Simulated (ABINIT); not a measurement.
TiTe:

```
Te Ti
1.0
     3.84200    0.00000    0.00000
    -1.92100    3.32727    0.00000
     0.00000    0.00000    6.40300
Te Ti
2 2
Direct
  0.66667 0.33333 0.75000
  0.33333 0.66667 0.25000
  0.00000 0.00000 0.50000
  0.00000 0.00000 0.00000
```

Base run:

* Program: ABINIT 10.8.3 (patched build)
* Functional: PBEsol
* Potentials or basis: PseudoDojo NC SR PBEsol v0.4.1 standard
* Cutoff: 1143 eV
* k mesh: 8 × 8 × 4
* Occupations: fermi-dirac, width 0.05 eV
* Spin: no spin polarisation

Its results: band gap on the k mesh none (metal or under the smearing width); pressure 3.7 GPa.

**Question.** The run is repeated on the same cell with these changes: functional from PBEsol to LDA; potentials or basis from PseudoDojo NC SR PBEsol v0.4.1 standard to JTH PAW LDA v2.0; cutoff from 1143 eV to 408 eV; valence electrons from 56 to 36. What comes out?

**Answer.** Band gap on the k mesh none (metal or under the smearing width); pressure 1.3 GPa.

Caveats: spin-orbit coupling is left out, which moves the levels of the heavy elements.

Wall-clock times with 4 atoms in the input: LDA band structure, 2 min; PBEsol band structure, 20 min. They ran on one thread of Arm Neoverse V1. Launch command: `abinit run.abi > log 2>&1`. Each time covers all that its run computed. The hosts were shared, so the times are rough.
